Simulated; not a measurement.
Crystal: ZnS (Wurtzite-2H).

```xyz
4
Lattice="3.8110 0.0000 0.0000 -1.9055 3.3004 0.0000 0.0000 0.0000 6.2340" Properties=species:S:1:pos:R:3 pbc="T T T"
Zn    1.9055    1.1001    3.1170
Zn    0.0000    2.2003    0.0000
S     1.9055    1.1001    5.5171
S     0.0000    2.2003    2.4001
```

Base run:

| Quantity | Value |
| --- | --- |
| Program | unnamed code |
| Functional | PBEsol |
| Potentials or basis | all-electron LAPW, scalar-relativistic |
| Cutoff | 264 eV (chosen from the basis error) |
| Basis error allowed | 0.002 eV/atom |
| k mesh | 8 × 8 × 5 |
| Occupations | fermi-dirac, width 0.05 eV |
| Spin | no spin polarisation |

Its results: band gap on the k mesh 2.11 eV, direct; pressure -1.3 GPa; largest force 0.306 eV/Å.

Problem. The run is repeated on the same cell with these changes: functional from PBEsol to r2SCAN. What comes out?

Solution. Band gap on the k mesh 2.83 eV, direct; pressure 0.2 GPa; largest force 0.318 eV/Å.

r2SCAN gives the wider gap, since meta-GGAs in the generalised Kohn-Sham scheme recover part of the derivative discontinuity.

Wall time of the runs with 4 atoms in the input: r2SCAN band structure, 51 s; PBEsol band structure, 53 s. They ran on 2 threads of AMD EPYC 7R43 (Zen 3). This isn't a like-for-like benchmark. The hosts were shared, and the program was a development build.
